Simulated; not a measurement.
# ZnNi: how the free axis answers a strain

ZnNi, P4/mmm, a = 2.669 Å, c = 3.221 Å. The structure is a COD entry; whether it is the stable form wasn't checked. The program: PBEsol, PAW, 420 eV, Γ-centred 20×20×16 mesh on 2 atoms, Gaussian smearing 0.10 eV; no spin polarisation. Series: uniaxial strain along c, with a, b and atoms relaxed; x is the strain in per cent. y is the change of a in per cent of 2.669 Å.

| x (%) | y (%) |
| --- | --- |
| -3.0 | ? |
| -2.0 | 0.88 |
| -1.0 | 0.43 |
| 0.0 | 0.00 |
| 1.0 | -0.43 |
| 2.0 | -0.85 |
| 3.0 | -1.26 |

Q: Fit y = c1 x + c2 x² to the other rows, say what c1 measures, and predict the missing y.

A: Least squares on the rows shown. y = −0.4317 x + 0.003791 x². So −c1 = 0.432 is Poisson's ratio for this pair of axes. At x = -3.0 the fit asked for gives 1.33 %. The run gave 1.35 %, so the fit is 0.02 % too low, a small miss on the scale of the series.

Timing: 7 of the runs behind this (inputs of 2 atoms) needed 11 to 96 s of wall time each (median 75 s), on one thread of Arm Neoverse V1 or Arm Neoverse V2. The hosts were shared with other jobs. The program was a development build.
